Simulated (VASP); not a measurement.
Here is a VASP 6.6.1 calculation.

Contents of POSCAR:

```
InAs
1.0
    4.3113997005      0.0000000000      0.0000000000
   -2.1556998503      3.7337816665      0.0000000000
    0.0000000000      0.0000000000      7.0887855800
In As
2 2
Direct
    0.3333333333      0.6666666667      0.0005881400
    0.6666666667      0.3333333333      0.5005881400
    0.3333333333      0.6666666667      0.3749118600
    0.6666666667      0.3333333333      0.8749118600
```

INCAR.step1

```
SYSTEM = InAs
ALGO = Fast
EDIFF = 1E-8
EDIFFG = -0.002
ENCUT = 600
GGA = PE
IBRION = 2
ISIF = 3
ISMEAR = -1
LASPH = .TRUE.
LCHARG = .FALSE.
LREAL = .FALSE.
LWAVE = .FALSE.
NELM = 80
NSW = 40
PREC = Accurate
SIGMA = 0.05
```

The input INCAR.step2:

```
SYSTEM = InAs
ALGO = Fast
EDIFF = 1E-8
ENCUT = 600
GGA = PE
IBRION = 6
ISIF = 2
ISMEAR = -1
LASPH = .TRUE.
LCHARG = .FALSE.
LREAL = .FALSE.
LWAVE = .FALSE.
NELM = 80
NFREE = 2
NSW = 1
POTIM = 0.015
PREC = Accurate
SIGMA = 0.05
```

KPOINTS

```
k-points
0
G
  5 5 3
  0 0 0
```

Potentials or basis: VASP PAW PBE potentials, release 64 (In_d, As).

Run with:

```console
$ cat potpaw_PBE.64/In_d/POTCAR potpaw_PBE.64/As/POTCAR > POTCAR
$ cp INCAR.step1 INCAR
$ mpirun -np 1 vasp_std > vasp.out
$ cp CONTCAR POSCAR
$ cp INCAR.step2 INCAR
$ mpirun -np 1 vasp_std > vasp.out
```

(1) Predict the highest phonon frequency at Γ, LO-TO splitting left out.

(2) Estimate the space group after relaxing (to 0.05 Å).

## Answers

(1) 199 cm⁻¹.

(2) P6_3mc (No. 186).

Time and hardware: the PBE phonon run behind this took 17 min (wall time) on one MPI rank of Intel Xeon Platinum 8375C (Ice Lake). The host was shared with other jobs, which can slow a run.
